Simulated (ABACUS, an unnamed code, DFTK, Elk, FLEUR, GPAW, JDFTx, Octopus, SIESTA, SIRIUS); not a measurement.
**MgSe: 11 runs at one level of theory**

```
CELL_PARAMETERS angstrom
0.00000 2.72550 2.72550
2.72550 0.00000 2.72550
2.72550 2.72550 0.00000
ATOMIC_POSITIONS crystal
Se 0.50000 0.50000 0.50000
Mg 0.00000 0.00000 0.00000
```

Alike in all runs: task single point; functional PBEsol; k mesh 8 × 8 × 8; occupations fermi-dirac, width 0.05 eV; no spin polarisation; no spin-orbit coupling. Pressure is positive in compression and, in plane waves, holds the error of the finite cutoff.

```
                                                                                      program and potentials  plane-wave cutoff (eV)                                                  notes  band gap (eV)  pressure (GPa)
                                                               SIRIUS, all-electron FP-LAPW, apw+lo standard                       -                                                      -           1.78               -
                                              JDFTx, PseudoDojo-SR-PBEsol-0.4.1-standard with smoothed tails                    1170                13 valence electrons an atom on average           1.77           -0.01
                                                 ABACUS, PseudoDojo NC SR 0.4.1 PBEsol standard, plane waves                    1184                13 valence electrons an atom on average           1.77           -0.01
                                                          DFTK, PseudoDojo SR PBEsol 0.4.1 standard (PBEsol)                    1170                13 valence electrons an atom on average           1.77           -0.01
                                                         Octopus, pseudodojo_pbesol (PseudoDojo 0.4, PBEsol)                       -                13 valence electrons an atom on average           1.77               -
                                              SIRIUS, PseudoDojo 0.4.1 PBEsol standard (scalar relativistic)                    1177                13 valence electrons an atom on average           1.77           -0.01
                                                             unnamed, all-electron LAPW, scalar-relativistic                       -                                                      -           1.77           -0.05
                                                                       Elk, all-electron APW+lo, large basis                       -                                                      -           1.77               -
                                                                                  FLEUR, all-electron, FLAPW                       -                                                      -           1.77               -
SIESTA, files PseudoDojo sr-pbesol-0.4.1-standard, DZP (energy shift 0.003 Ry; two zetas on semicore shells)                       -  atomic basis; 13 valence electrons an atom on average           1.87            1.93
                                                           GPAW, PAW data sets generated for this functional                     800                 8 valence electrons an atom on average           1.78            0.00
```

The band gap spans 1.77 (JDFTx, PseudoDojo-SR-PBEsol-0.4.1-standard with smoothed tails) to 1.87 eV (SIESTA, files PseudoDojo sr-pbesol-0.4.1-standard, DZP (energy shift 0.003 Ry; two zetas on semicore shells)), with all-electron results at 1.77 to 1.78. The pressure spans -0.05 (unnamed code, all-electron LAPW, scalar-relativistic) to 1.93 GPa (SIESTA, files PseudoDojo sr-pbesol-0.4.1-standard, DZP (energy shift 0.003 Ry; two zetas on semicore shells)), with all-electron results at -0.05. The pressure on the cell as given of SIESTA, files PseudoDojo sr-pbesol-0.4.1-standard, DZP (energy shift 0.003 Ry; two zetas on semicore shells) lies far from the others; the cause wasn't traced. Spin-orbit coupling, left out here, moves the band edges of heavy atoms. The gap is indirect and read on the mesh alone. Rows in atomic bases carry the error of their basis and grid, which can be large.

The functional is the same throughout but for its coding, so the spread measures potentials, basis and numerics; runs on potential files found faulty are left out.

Run times: PBEsol single point in the unnamed code, 2.4 s on one thread. The hosts were shared with other jobs. The unnamed code was a development build.
